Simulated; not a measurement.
## Equation of state of BiBr3

A database entry relaxed whole under r2SCAN (C2/m):

```
Bi Br
1.0
     3.63882   -6.28543    0.01107
     3.63882    6.28543    0.01107
    -2.40869    0.00000    6.64320
Bi Br
2 6
Direct
  0.83343 0.16657 0.00000
  0.16657 0.83343 0.00000
  0.22913 0.22913 0.25211
  0.77087 0.77087 0.74789
  0.58159 0.93192 0.24816
  0.06808 0.41841 0.75184
  0.41841 0.06808 0.75184
  0.93192 0.58159 0.24816
```

The cell was scaled uniformly, its shape held, and the atoms relaxed at each volume with plane-wave PAW DFT (r2SCAN, 500 eV, 6×6×4 Γ-centred mesh, fermi-dirac occupations of width 0.020 eV; no spin, no spin-orbit coupling). One row is withheld.

| volume (Å³/atom) | energy over the lowest (meV/atom) | pressure (GPa) |
| --- | --- | --- |
| 35.745 | 4.3 | 0.62 |
| 36.506 | 1.9 | 0.39 |
| 37.266 | 0.5 | 0.17 |
| 38.027 | 0.0 | 0.02 |
| 38.788 | 0.3 | -0.14 |
| 39.548 | ? | ? |
| 40.309 | 2.8 | -0.40 |

Problem. Fit the pressures of the other rows to the third-order Birch-Murnaghan form.

Solution. With f = [(V₀/V)^(2/3) − 1]/2 and P = 3B₀f(1 + 2f)^(5/2)[1 + 3(B₀′ − 4)f/2], least squares gives V₀ = 38.07 Å³ an atom, B₀ = 8.18 GPa and B₀′ = 6.0; the rows miss the fit by 0.01 GPa. The slope of the energies differs from these pressures by less than 0.05 GPa.

Problem. What does the withheld row hold?

Solution. The fit gives -0.28 GPa at 39.548 Å³; the run gave -0.30 GPa and 1.2 meV an atom.

Caveats: the shape of the cell was held, so B₀ is an upper bound where the axes differ in stiffness; 0 K, fixed nuclei; the symmetry was kept, and this need not be the phase that is stable at 0 K; one mesh for all volumes; no dispersion correction, so weakly bound layers stand too far apart; pressure is positive in compression.

Cost: 8 timed runs behind this (inputs of 8 atoms) took 81 s to 2.5 min of wall time each (median 2 min), on 2 threads of Intel Xeon Platinum 8488C (Sapphire Rapids). Launch command: `dft run input.yaml --threads 2 --pin off --max-ram 5632MiB --backend cpu --events-out ev --progress --plain --runs-dir out`. The hosts were shared with other jobs. The program was a development build.
